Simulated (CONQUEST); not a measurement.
The system is CrClO.

```xyz
6
Lattice="3.1901 0.0000 0.0000 0.0000 3.8666 0.0000 0.0000 0.0000 7.9525" Properties=species:S:1:pos:R:3 pbc="T T T"
Cr    1.5950    1.9333    7.1092
Cr    0.0000    0.0000    0.8433
Cl    1.5950    0.0000    2.5335
Cl    0.0000    1.9333    5.4190
O     0.0000    1.9333    0.4150
O     1.5950    0.0000    7.5375
```

The cell is a database's computed one.

| Property | Result |
| --- | --- |
| Program | CONQUEST 1.3 |
| Task | single point |
| Functional | PBEsol |
| Potentials or basis | PseudoDojo NC PBEsol, DZP, grid cutoff 150 Ha |
| k mesh | 8 × 7 × 4 |
| Occupations | fermi-dirac, width 0.05 eV |
| Spin | collinear spin, ferromagnetic start |
| Starting moments | [3.0, 3.0, 0.0, 0.0, 0.0, 0.0] μB |

On this cell: pressure -3.3 GPa; largest force 0.225 eV/Å; net moment 6.00 μB per cell; site moments Cr +3.10; Cl -0.02; O -0.08 μB; band gap on the k mesh 0.50 eV, indirect (least direct gap 0.60 eV).

The same run follows on a disturbed copy (atoms moved at random, drawn with an rms of 0.05 Å):

```xyz
6
Lattice="3.1901 0.0000 0.0000 0.0000 3.8666 0.0000 0.0000 0.0000 7.9525" Properties=species:S:1:pos:R:3 pbc="T T T"
Cr    1.5952    1.8775    7.1184
Cr    3.1637    0.0265    0.8869
Cl    1.6129    0.0172    2.5837
Cl    0.0641    1.9450    5.4199
O     3.1401    1.9511    0.4513
O     1.6109    0.0147    7.5165
```

**Question.** What changes?

**Answer.** The energy moves by +19.7 meV/atom; pressure -4.3 GPa; largest force 1.066 eV/Å; net moment 6.00 μB per cell; site moments Cr +3.08, +3.12; Cl -0.02; O -0.08 μB; band gap on the k mesh 0.49 eV, indirect (least direct gap 0.62 eV).

Forces on the atoms (eV/Å):
```
Cr   0.128  1.056  0.070
Cr   0.250 -0.322 -0.477
Cl  -0.218  0.025 -0.326
Cl  -0.362 -0.114  0.272
O    0.467 -0.166 -0.326
O   -0.233 -0.536  0.824
```

Stress tensor (GPa, compression positive):
```
-4.64 -0.02  1.18
-0.02 -3.59 -1.04
 1.18 -1.04 -4.70
```

The forces don't sum to zero, so they hold noise of the program's grid.

Caveats: moments can come out somewhat high in this basis; an odd mesh through Γ misses points on the zone boundary, where band edges often lie; the basis of atomic orbitals isn't converged, which shifts pressures, moduli and gaps; only a ferromagnetic start was run, and an antiferromagnetic order may lie lower in energy; this functional lacks dispersion, which binds the layers, so the pressure and a relaxed spacing across them are unreliable (some runs).

Run times: two timed runs behind this (PBEsol single point) took 7.5 min of wall time each, on one thread of AMD EPYC 7R43 (Zen 3). Launch command: `OMP_NUM_THREADS=1 Conquest`. The hosts were shared with other jobs.
